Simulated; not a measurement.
C2H2 on a (001) slab of PtSe₂ (P-3m1 (No. 164)), 3 planes, outer planes Se (top) and Se (bottom), 1 a cell of 49.3 Å², relaxed and still whole (its atoms last):

```xyz
16
Lattice="7.5434 0.0000 0.0000 -3.7717 6.5328 0.0000 0.0000 0.0000 20.5608" Properties=species:S:1:pos:R:3 pbc="T T T"
Se    1.8859    1.0888    8.0000
Se    0.0000    4.3552    8.0000
Se    5.6576    1.0888    8.0000
Se    3.7717    4.3552    8.0000
Pt    0.0001   -0.0012    9.2902
Pt   -1.8864    3.2670    9.2916
Pt    3.7715   -0.0001    9.2789
Pt    1.8864    3.2668    9.2915
Se    0.0000    2.1756   10.5781
Se   -1.8756    5.4489   10.5724
Se    3.7717    2.1698   10.5740
Se    1.8752    5.4491   10.5715
C     3.7599    4.1553   13.7364
C     3.7687    5.3470   13.5448
H     3.7550    3.0962   13.8913
H     3.7728    6.4039   13.3720
```

The calculation used DFT PBE+D3(BJ), scalar-relativistic, plane waves, PAW. Cutoff 420 eV; k points 3×3×1 on the computed 16-atom cell (Γ-centred); Gaussian smearing, width 0.10 eV; no spin polarisation. The cell repeats along c with a dipole correction in the vacuum.

It binds with 0.20 eV a molecule against the clean slab and the free molecule (no zero-point or thermal terms); its shortest contact is H–Se 3.44 Å. Take first-order desorption with no barrier to adsorption, no reaction on the face and an assumed prefactor of 10^13 s⁻¹.

Task: How long does a molecule stay at 573 K?

Result: τ = ν⁻¹·exp(E/k_BT) with k_BT = 0.0494 eV: E/k_BT = 4.1, so τ ≈ 6×10^-12 s. At about one hit a site a second (10⁻⁶ mbar) the coverage is near τ × 1 s⁻¹, so a layer needs more than atmospheric pressure.

Task: Where does its peak lie in a desorption experiment heated at 1 K/s?

Result: The peak obeys E/(k_B·T_p²) = (ν/β)·exp(−E/k_BT_p). Solving gives T_p ≈ 75 K (E/k_BT_p = 30.8). An error of 0.1 eV in E moves it by about 38 K, and larger molecules have larger prefactors, which lowers it.

Task: Is this physisorption or chemisorption?

Result: The tightest contact, C–Se 3.53 Å, is 1.80 times the sum of covalent radii, and deformation and lateral interaction add up to 0.00 eV; under 0.01 e cross the plane between them. This is physisorption.

Wall time of the runs, where recorded: PBE+D3(BJ) single point (3 runs, 4 to 16 atoms), 3.6 to 23 s each on 4 threads; PBE+D3(BJ) cell relaxation (3 atoms), 1.7 min on one thread; PBE+D3(BJ) relaxation (5 runs, 4 to 16 atoms), 10 s to 12 min each on 4 threads. They ran on AMD EPYC 7R43 (Zen 3) or Arm Neoverse V1. Launch command of the longest: `dft run input.yaml --threads 4 --pin off --max-ram 10240MiB --backend cpu --events-out ev --progress --plain --runs-dir out`. This isn't a like-for-like benchmark. The hosts were shared with other jobs. The program was a development build.
